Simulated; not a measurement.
A 2-atom cell of GaP started from a crystallographic database at its r2SCAN geometry, in a plane-wave code. The base run uses PBEsol on a modest mesh; each further run changes one setting, sensibly or not. Doubtful ones may also carry a cap on iterations. All numbers are computed, and spin polarisation is off unless an edit sets a moment.

Base input:
```yaml
crystal:
  lattice:
    - [0.0, 2.725410193, 2.725410193]
    - [2.725410193, 0.0, 2.725410193]
    - [2.725410193, 2.725410193, 0.0]
  atoms:
    - { symbol: Ga, position: [0.0, 0.0, 0.0] }
    - { symbol: P, position: [0.25, 0.25, 0.25] }
kpoints:
  mp_grid: { grid: [6, 6, 6] }
hamiltonian:
  xc: pbesol
scf:
  occupations: { method: fixed }
  n_extra_bands: 4
output:
  forces: true
  stress: true
  eigenvalues: true
```

Base results:
```
Basis set: ecut = 420 eV, 749 PW (Γ)
Symmetry: 24 space group operations
Space group: F-43m (ITA 216)
k-points: 16 of 216 (time reversal used)
SCF converged after 6 iterations
Free energy (F): -4484.039445 eV
Fermi energy:    6.999605 eV
--- Stress (GPa, compression-positive) ---
       -0.543979       0.000000       0.000000
        0.000000      -0.543979       0.000000
        0.000000       0.000000      -0.543979
  P = ⅓ Tr σ = -0.5440 GPa (-5.440 kbar)
--- Band table (eV; the first three rows and the last of 16) ---
  k-point 0: bands = […, -7.4625, -7.4625, -5.5206, 6.9996, 6.9996, 6.9996, 8.7400, 10.8128, 10.8128, 10.8128]
  k-point 1: bands = […, -7.4624, -7.4624, -5.1628, 4.5819, 6.6229, 6.6229, 9.3328, 11.3656, 11.3656, 11.9384]
  k-point 2: bands = […, -7.4589, -7.4589, -4.2085, 1.7447, 6.0826, 6.0826, 8.8063, 11.7348, 11.7348, 14.4707]
  k-point 15: bands = […, -7.4833, -7.4493, -2.4523, 0.3443, 3.5755, 3.6846, 10.3602, 10.5651, 14.4577, 14.4814]
```
The gap over this mesh is 1.510 eV.

Command: `dft run input.yaml --threads 4 --pin off --max-ram 3686MiB --backend cpu --events-out ev --progress --plain --runs-dir out`. Wall time 0.9 s on 4 threads of Arm Neoverse N1, on a shared host, load about 0.9 per core; peak host memory 0.35 GiB.

Question: Predict the outcome of this edit.
```yaml
scf:
  convergence: { dr2_threshold: 0.0001 }
  max_iter: 51
```

Answer: It converges in 6 iterations, as the base does. Even so loose a threshold leaves the results unchanged here, which can't be counted on.
```
Warning: scf.convergence.dr2_threshold = 1e-4 eV is looser than this run's default, which is 1e-7 eV or tighter. The error in the forces grows as the threshold's square root, so leave the key out unless less accurate forces are enough
```

Question: What happens with this change?
```yaml
hamiltonian:
  xc: r2scan
```

Answer: The cutoff follows the functional, from 420 to 500 eV. The mean stress moves by +0.60 GPa and the gap on the mesh by +0.395 eV (to 1.905). It's another functional on the same cell, so totals aren't comparable.
```
Basis set: ecut = 500 eV, 965 PW (Γ)
SCF converged after 6 iterations
Free energy (F): -4550.470804 eV
Fermi energy:    6.902790 eV
--- Stress (GPa, compression-positive) ---
        0.055761       0.000000       0.000000
        0.000000       0.055761       0.000000
        0.000000       0.000000       0.055761
  P = ⅓ Tr σ = 0.0558 GPa (0.558 kbar)
```

Question: These lines are set or replaced. What follows?
```yaml
scf:
  occupations: { method: methfessel_paxton, width: 0.2 }
```

Answer: Energy, stress and gap stay within 1 meV an atom, 0.1 GPa and 0.005 eV of the base.

Question: These lines are set or replaced. What follows?
```yaml
hamiltonian:
  xc: hse6
```

Answer: It is rejected at once.
```
Error: YAML parse error: line 12 column 7: hamiltonian.xc: unknown variant `hse6`, expected one of […]
```

Question: These lines are set or replaced. What follows?
```yaml
scf:
  occupations: { method: tetrahedron }
```

Answer: Energy, stress and gap stay within 1 meV an atom, 0.1 GPa and 0.005 eV of the base.

Question: What happens with this change?
```yaml
scf:
  eigensolver: { kind: dense }
```

Answer: It converges in 6 iterations, as the base does. The result is the base's, as it should be for a key that only affects how the solution is found.

Question: The input is altered as follows. How does the run end?
```yaml
scf:
  occupations: { method: cold, width: 0.5 }
```

Answer: Energy, stress and gap stay within 1 meV an atom, 0.1 GPa and 0.005 eV of the base.
